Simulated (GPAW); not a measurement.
# TmAs (Fm-3m) in GPAW: convergence with smearing function

Aim: find how far smearing function must go before the results for TmAs settle, at LDA. This setting moves, with any that are tied to it; all else stays.

Program: GPAW 26.7.0. These are calculated values, not measurements. Logs are shortened: lines on timing, memory, paths and dates and some standing lists are left out, and cuts for length are marked. The log counts tension as positive stress, the text compression.

## Step 1: The crystal as given

The structure is cubic, space group Fm-3m (No. 225). The conventional cell has a = 5.711 Å, b = 5.711 Å, c = 5.711 Å, α = 90.00°, β = 90.00°, γ = 90.00°. Tm (site symmetry m-3m) is surrounded by 6 As at 2.86 Å. As (site symmetry m-3m) is surrounded by 6 Tm at 2.86 Å.

## Step 2: With smearing function fermi-dirac

File run.py:

```python
from ase.dft.bandgap import bandgap
from ase.io import read, write
from ase.units import GPa
from gpaw import GPAW, PW

atoms = read('POSCAR')
atoms.set_initial_magnetic_moments([2.0, 0.0])

calc = GPAW(mode=PW(800),
            xc='LDA',
            kpts={'size': (6, 6, 6), 'gamma': True},
            occupations={'name': 'fermi-dirac', 'width': 0.1},
            nbands=28,
            convergence={'density': 1e-05, 'energy': 1e-05},
            maxiter=100,
            txt='gpaw.txt')
atoms.calc = calc
energy = atoms.get_potential_energy()
forces = atoms.get_forces()
stress = atoms.get_stress()
calc.write('gs.gpw')
write('result.traj', atoms)
print(f'Energy: {energy:.6f} eV')
print('Forces (eV/A):')
print(forces.round(4))
print('Stress (GPa):', (stress / GPa).round(3))
print('Moments:', calc.get_magnetic_moments().round(3))
print('Fermi level:', round(calc.get_fermi_level(), 4), 'eV')
print(f'Gap: {bandgap(calc)[0]:.4f} eV, direct: {bandgap(calc, direct=True)[0]:.4f} eV')
```

File POSCAR:

```
TmAs
1.0
    0.0000000000      2.8555000000      2.8555000000
    2.8555000000      0.0000000000      2.8555000000
    2.8555000000      2.8555000000      0.0000000000
Tm As
1 1
Direct
    0.0000000000      0.0000000000      0.0000000000
    0.5000000000      0.5000000000      0.5000000000
```

Potentials or basis: the program's PAW data sets (release 1.2.1) made for this functional, pw.

Run with:

```
OMP_NUM_THREADS=1 python run.py
```

Run time: 84 s. Hardware: 1 thread of Arm Neoverse V1, shared host; peak memory 0.23 GiB.

It converged, with:

```
Free energy            : -10.2543 eV
Pressure               : -1.6 GPa
Band gap on the k mesh : none (metal or under the smearing width)
Net moment             : 1.52 μB per cell
Site moments           : Tm +1.45; As +0.02 μB
```

## Step 3: With smearing function gaussian

Edit run.py of step 2 so:

```diff
@@ -11,3 +11,3 @@
             kpts={'size': (6, 6, 6), 'gamma': True},
-            occupations={'name': 'fermi-dirac', 'width': 0.1},
+            occupations={'name': 'methfessel-paxton', 'order': 0, 'width': 0.1},
             nbands=28,
```

POSCAR is that of step 2.

Potentials or basis: the program's PAW data sets (release 1.2.1) made for this functional, pw.

Run with:

```
OMP_NUM_THREADS=1 python run.py
```

Wall time 90 s (1 thread of Arm Neoverse V1, shared host); peak memory 0.23 GiB.

Results (log left out):

| Property | Result |
| --- | --- |
| Free energy | -10.0840 eV |
| Pressure | -1.9 GPa |
| Band gap on the k mesh | none (metal or under the smearing width) |
| Net moment | 1.54 μB per cell |
| Site moments | Tm +1.44; As +0.03 μB |

## Step 4: With smearing function marzari-vanderbilt

Edit run.py of step 3 so:

```diff
@@ -11,3 +11,3 @@
             kpts={'size': (6, 6, 6), 'gamma': True},
-            occupations={'name': 'methfessel-paxton', 'order': 0, 'width': 0.1},
+            occupations={'name': 'marzari-vanderbilt', 'width': 0.1},
             nbands=28,
```

POSCAR is that of step 3.

Run with:

```
OMP_NUM_THREADS=1 python run.py
```

Run time: 92 s. Hardware: 1 thread of Arm Neoverse V1, shared host; peak memory 0.23 GiB.

Results (log left out):

```
Free energy            : -10.0163 eV
Pressure               : -2.0 GPa
Band gap on the k mesh : none (metal or under the smearing width)
Net moment             : 1.57 μB per cell
Site moments           : Tm +1.45; As +0.04 μB
```

## Step 5: With smearing function methfessel-paxton

Edit run.py of step 4 so:

```diff
@@ -11,3 +11,3 @@
             kpts={'size': (6, 6, 6), 'gamma': True},
-            occupations={'name': 'marzari-vanderbilt', 'width': 0.1},
+            occupations={'name': 'methfessel-paxton', 'width': 0.1, 'order': 1},
             nbands=28,
```

POSCAR is that of step 4.

Run with:

```
OMP_NUM_THREADS=1 python run.py
```

Wall time 89 s (1 thread of Arm Neoverse V1, shared host); peak memory 0.23 GiB.

Results (log left out):

| Property | Result |
| --- | --- |
| Free energy | -10.0352 eV |
| Pressure | -2.0 GPa |
| Band gap on the k mesh | none (metal or under the smearing width) |
| Net moment | 1.56 μB per cell |
| Site moments | Tm +1.44; As +0.03 μB |

## Step 6: With smearing function tetrahedron-method

Edit run.py of step 5 so:

```diff
@@ -11,3 +11,3 @@
             kpts={'size': (6, 6, 6), 'gamma': True},
-            occupations={'name': 'methfessel-paxton', 'width': 0.1, 'order': 1},
+            occupations={'name': 'tetrahedron-method'},
             nbands=28,
```

POSCAR is that of step 5.

Potentials or basis: the program's PAW data sets (release 1.2.1) made for this functional, pw.

Run with:

```
OMP_NUM_THREADS=1 python run.py
```

It took 99 s on 1 thread of Arm Neoverse V1, shared host; peak memory 0.23 GiB.

Results (log left out):

| Item | Value |
| --- | --- |
| Free energy | -9.9905 eV |
| Pressure | -1.7 GPa |
| Band gap on the k mesh | none (metal or under the smearing width) |
| Net moment | 1.60 μB per cell |
| Site moments | Tm +1.44; As +0.05 μB |

## Step 7: With smearing function improved-tetrahedron-method

Edit run.py of step 6 so:

```diff
@@ -11,3 +11,3 @@
             kpts={'size': (6, 6, 6), 'gamma': True},
-            occupations={'name': 'tetrahedron-method'},
+            occupations={'name': 'improved-tetrahedron-method'},
             nbands=28,
```

POSCAR is that of step 6.

Run with:

```
OMP_NUM_THREADS=1 python run.py
```

It took 1.7 min on 1 thread of Arm Neoverse V1, shared host; peak memory 0.23 GiB.

It converged, with:

```
Free energy            : -10.0341 eV
Pressure               : -1.9 GPa
Band gap on the k mesh : none (metal or under the smearing width)
Net moment             : 1.62 μB per cell
Site moments           : Tm +1.46; As +0.05 μB
```

## Step 8: With smearing function fixed

Edit run.py of step 7 so:

```diff
@@ -11,3 +11,3 @@
             kpts={'size': (6, 6, 6), 'gamma': True},
-            occupations={'name': 'improved-tetrahedron-method'},
+            occupations={'width': 0.0},
             nbands=28,
```

POSCAR is that of step 7.

Potentials or basis: the program's PAW data sets (release 1.2.1) made for this functional, pw.

Run with:

```
OMP_NUM_THREADS=1 python run.py
```

gpaw.txt:

```text
__  _  _
 | _ |_)|_||  |
 |__||  | ||/\| - 26.7.0

Input parameters:
  mode=PW(ecut=800.0),
  convergence={'density': 1e-05, 'energy': 1e-05},
  kpts=MonkhorstPack(size=(6, 6, 6), gamma=True),
  maxiter=100,
  nbands=28,
  occupations=Occupations(width=0.0),
  xc=XC(name='LDA')

Diagonalizing LCAO Hamiltonian
Converting LCAO to pw mode

                As

       Tm

Atoms  # Å, Bohr magnetons
|   | symbol |        x |        y |        z |    initial magnetic moments |
|---|--------|----------|----------|----------|-----------------------------|
| 0 |     Tm | 0.000000 | 0.000000 | 0.000000 | ( 0.0000,  0.0000,  2.0000) |
| 1 |     As | 2.855500 | 2.855500 | 2.855500 | ( 0.0000,  0.0000,  0.0000) |

Unit cell  # Å
| periodic |        x |        y |        z |  lengths |    angles |
|----------|----------|----------|----------|----------|-----------|
|      yes | 0.000000 | 2.855500 | 2.855500 | 4.038287 | 60.000000 |
|      yes | 2.855500 | 0.000000 | 2.855500 | 4.038287 | 60.000000 |
|      yes | 2.855500 | 2.855500 | 0.000000 | 4.038287 | 60.000000 |

Number of symmetries: 48
Symmetry operations  # r_c * U_cc + t_c -> r_c
|    | kind |            matrix            |
|----|------|------------------------------|
|  0 |  σ   |  1, 0, 0,  1, 0,-1,  1,-1, 0 |
|  1 |  C2  |  1, 0, 0,  1,-1, 0,  1, 0,-1 |
|  2 |  E   |  1, 0, 0,  0, 1, 0,  0, 0, 1 |
|  3 |  σ   |  1, 0, 0,  0, 0, 1,  0, 1, 0 |
|  4 |  C4  |  1, 0,-1,  1, 0, 0,  1,-1, 0 |
|  5 |  S6  |  1, 0,-1,  1,-1, 0,  1, 0, 0 |
|  6 |  σ   |  1, 0,-1,  0, 1,-1,  0, 0,-1 |
|  7 |  C3  |  1, 0,-1,  0, 0,-1,  0, 1,-1 |
|  8 |  S6  |  1,-1, 0,  1, 0, 0,  1, 0,-1 |
|  9 |  C4  |  1,-1, 0,  1, 0,-1,  1, 0, 0 |
| 10 |  C3  |  1,-1, 0,  0,-1, 1,  0,-1, 0 |
| 11 |  σ   |  1,-1, 0,  0,-1, 0,  0,-1, 1 |
| 12 |  σ   |  0, 1, 0,  1, 0, 0,  0, 0, 1 |
| 13 |  C4  |  0, 1, 0,  0, 1,-1, -1, 1, 0 |
| 14 |  C3  |  0, 1, 0,  0, 0, 1,  1, 0, 0 |
| 15 |  S6  |  0, 1, 0, -1, 1, 0,  0, 1,-1 |
| 16 |  C2  |  0, 1,-1,  1, 0,-1,  0, 0,-1 |
| 17 |  σ   |  0, 1,-1,  0, 1, 0, -1, 1, 0 |
| 18 |  S4  |  0, 1,-1,  0, 0,-1,  1, 0,-1 |
| 19 |  C4  |  0, 1,-1, -1, 1, 0,  0, 1, 0 |
| 20 |  C3  |  0, 0, 1,  1, 0, 0,  0, 1, 0 |
| 21 |  σ   |  0, 0, 1,  0, 1, 0,  1, 0, 0 |
| 22 |  S6  |  0, 0, 1,  0,-1, 1, -1, 0, 1 |
| 23 |  C4  |  0, 0, 1, -1, 0, 1,  0,-1, 1 |
| 24 |  S4  |  0, 0,-1,  1, 0,-1,  0, 1,-1 |
| 25 |  C3  |  0, 0,-1,  0, 1,-1,  1, 0,-1 |
| 26 |  C2  |  0, 0,-1,  0,-1, 0, -1, 0, 0 |
| 27 |  S6  |  0, 0,-1, -1, 0, 0,  0,-1, 0 |
| 28 |  S4  |  0,-1, 1,  1,-1, 0,  0,-1, 0 |
| 29 |  C4  |  0,-1, 1,  0, 0, 1, -1, 0, 1 |
| 30 |  C2  |  0,-1, 1,  0,-1, 0,  1,-1, 0 |
| 31 |  σ   |  0,-1, 1, -1, 0, 1,  0, 0, 1 |
| 32 |  C3  |  0,-1, 0,  1,-1, 0,  0,-1, 1 |
| 33 |  S6  |  0,-1, 0,  0, 0,-1, -1, 0, 0 |
| 34 |  S4  |  0,-1, 0,  0,-1, 1,  1,-1, 0 |
| 35 |  C2  |  0,-1, 0, -1, 0, 0,  0, 0,-1 |
| 36 |  C2  | -1, 1, 0,  0, 1, 0,  0, 1,-1 |
| 37 |  S6  | -1, 1, 0,  0, 1,-1,  0, 1, 0 |
| 38 |  S4  | -1, 1, 0, -1, 0, 1, -1, 0, 0 |
| 39 |  C3  | -1, 1, 0, -1, 0, 0, -1, 0, 1 |
| 40 |  S6  | -1, 0, 1,  0, 0, 1,  0,-1, 1 |
| 41 |  C2  | -1, 0, 1,  0,-1, 1,  0, 0, 1 |
| 42 |  C3  | -1, 0, 1, -1, 1, 0, -1, 0, 0 |
| 43 |  S4  | -1, 0, 1, -1, 0, 0, -1, 1, 0 |
[... 102 lines left out ...]

Reference energy: -430378.348732  # eV

eigensolver:
  PPCG
  Converge bands: occupied
  niter=2

density mixing:
  MSR1-Mixer
  Pratt-step length: 0.05
  Maximum mixing coefficient: 0.75
  Old densities: 10
  SVD Regularization: 0.005
  Good broyden scale: 1.0
  Trust region scale: 1.0
  Backstep threshold: 4.0
  History deletion threshold: 6.0
  Fourier metric: weight=20.0, sigma=0.015

occupation numbers:
  # Zero width

poisson solver:
  ecut: 6400.0  # eV

xc functional:
  name: None

convergence criteria:
- Maximum integral of absolute [dens]ity change: 1e-05 electrons / valence electron
- Maximum [total energy] change in last 3 cyles: 1e-05 eV / valence electron
- Maximum integral of absolute [eigenst]ate change: 4e-08 eV^2 / valence electron
maximum number of iterations: 100

SCF iterations
|iter     | |      energy | eigst |  dens |  magmom |
|---------|-|-------------|-------|-------|---------|
|iter:   1| |  -19.294472 | -0.15 |       |  +1.8392|
|iter:   2| |  -14.007129 | -1.53 | -0.69 |  +1.7644|
|iter:   3| |  -61.198247 | -0.01 | -0.75 |  +1.0076|
|iter:   4| |  -10.513886 | +0.17 | -0.11 |  +1.1922|
|iter:   5| |  -10.064525 | -1.66 | -0.98 |  +1.3265|
|iter:   6| |  -10.046206 | -2.78 | -1.38 |  +1.2959|
|iter:   7| |  -10.113122 | -2.81 | -1.49 |  +1.3301|
|iter:   8| |  -10.046188 | -2.68 | -1.47 |  +1.2479|
|iter:   9| |  -10.037222 | -3.08 | -1.56 |  +1.2863|
|iter:  10| |  -10.030211 | -4.14 | -1.85 |  +1.2729|
|iter:  11| |  -10.033492 | -4.65 | -1.84 |  +1.3148|
|iter:  12| |  -10.040343 | -3.74 | -1.86 |  +1.4616|
|iter:  13| |  -10.062100 | -4.26 | -2.16 |  +1.5238|
|iter:  14| |  -10.040990 | -4.57 | -2.51 |  +1.5413|
|iter:  15| |  -10.038639 | -5.61 | -3.06 |  +1.5449|
|iter:  16| |  -10.038558 | -6.13 | -3.31 |  +1.5514|
|iter:  17| |  -10.038526c| -6.90 | -3.53 |  +1.5475|
|iter:  18| |  -10.038524c| -7.87c| -3.91 |  +1.5475|
|iter:  19| |  -10.038525c| -8.34c| -4.19 |  +1.5465|
|iter:  20| |  -10.038524c| -8.29c| -4.51 |  +1.5463|
|iter:  21| |  -10.038524c| -7.63c| -4.76 |  +1.5463|
|iter:  22| |  -10.038524c| -9.22c| -5.58c|  +1.5463|

Converged in 22 steps
Energy contributions relative to reference atoms: (reference = -430378.348732)

Energy contributions:
  Kinetic:         -48.699806
  Coulomb:          44.482804
  Zero:              0.798467
  External:          0.000000
  Xc:               -6.619990
  Entropy:           0.000000
  Spinorbit:         0.000000
  ----------------------------
  Free energy:     -10.038524
  Extrapolated:    -10.038524

dipole moment: (-27.224060, -27.224060, -27.224060)  # |e|*Ang

Total magnetic moment: (0.000000, 0.000000, 1.546292)

Local magnetic moments
|        x |        y |        z |
|----------|----------|----------|
| 0.000000 | 0.000000 | 1.431403 |  # Tm   0
| 0.000000 | 0.000000 | 0.033457 |  # As   1

Fermi level: 7.067
Eigenvalues  # (at kpt = [0.000, 0.000, 0.000])
| band index |      eig [eV] | occ [0-1] |      eig [eV] | occ [0-1] |
|------------|---------------|-----------|---------------|-----------|
|          0 |       -42.587 |     1.000 |       -41.999 |     1.000 |
|        ... |               |           |               |           |
|          4 |        -3.750 |     1.000 |        -3.683 |     1.000 |
|          5 |         5.694 |     1.000 |         6.613 |     1.000 |
|          6 |         5.694 |     1.000 |         6.613 |     1.000 |
|          7 |         5.694 |     1.000 |         6.613 |     1.000 |
|          8 |         5.933 |     1.000 |         6.967 |     1.000 |
|          9 |         5.977 |     1.000 |         7.054 |     1.000 |
[... 8 lines left out ...]
|         18 |        10.782 |     0.000 |        10.924 |     0.000 |
|         19 |        10.782 |     0.000 |        10.924 |     0.000 |
|        ... |               |           |               |           |
|         27 |        23.176 |     0.000 |        23.347 |     0.000 |

No gap
No difference between direct/indirect transitions

Forces  # eV/Ang
|       x |       y |       z |
|---------|---------|---------|
| 0.00000 | 0.00000 | 0.00000 |  # Tm   0
| 0.00000 | 0.00000 | 0.00000 |  # As   1

Stress tensor  # eV/Ang^3
|         x |         y |         z |
|-----------|-----------|-----------|
|  0.012697 | -0.000000 | -0.000000 |
| -0.000000 |  0.012697 | -0.000000 |
| -0.000000 | -0.000000 |  0.012697 |

# Writing to gs.gpw (mode='')
```

Run time: 1.7 min. Hardware: 1 thread of Arm Neoverse V1, shared host; peak memory 0.23 GiB.

Results:

* Free energy: -10.0385 eV
* Pressure: -2.0 GPa
* Band gap on the k mesh: none (metal or under the smearing width)
* Net moment: 1.55 μB per cell
* Site moments: Tm +1.43; As +0.03 μB

## Step 9: Result

```csv
smearing function,"energy less the tightest run, at zero smearing (meV/atom)",pressure (GPa),largest site moment (μB),SCF cycles,CPU time (s),peak memory (GiB)
fermi-dirac,-28.06,-1.60,1.45,18,84,0.23
gaussian,-1.65,-1.90,1.44,19,90,0.23
marzari-vanderbilt,11.13,-2.05,1.45,19,92,0.23
methfessel-paxton,2.62,-2.05,1.44,19,89,0.23
tetrahedron-method,24.01,-1.74,1.44,20,99,0.23
improved-tetrahedron-method,2.23,-1.87,1.46,21,100,0.23
fixed,0.00,-2.03,1.43,22,100,0.23
```

Not settled before the last step: the energy (to 1 meV/atom), the pressure (to 0.1 GPa), the largest site moment (to 0.02 μB). Narrower smearing needs a denser k mesh, so at a fixed mesh the narrowest width isn't the most accurate. The tightest run that finished is the yardstick and may itself not be fully converged.

Caveats: one-centre terms of the f shell are cut off; the magnetic or orbital state may not be the lowest; spin-orbit coupling is left out, which moves the levels of the heavy elements; without U or exact exchange the f levels are misplaced, which can close gaps and shift moments and volumes.
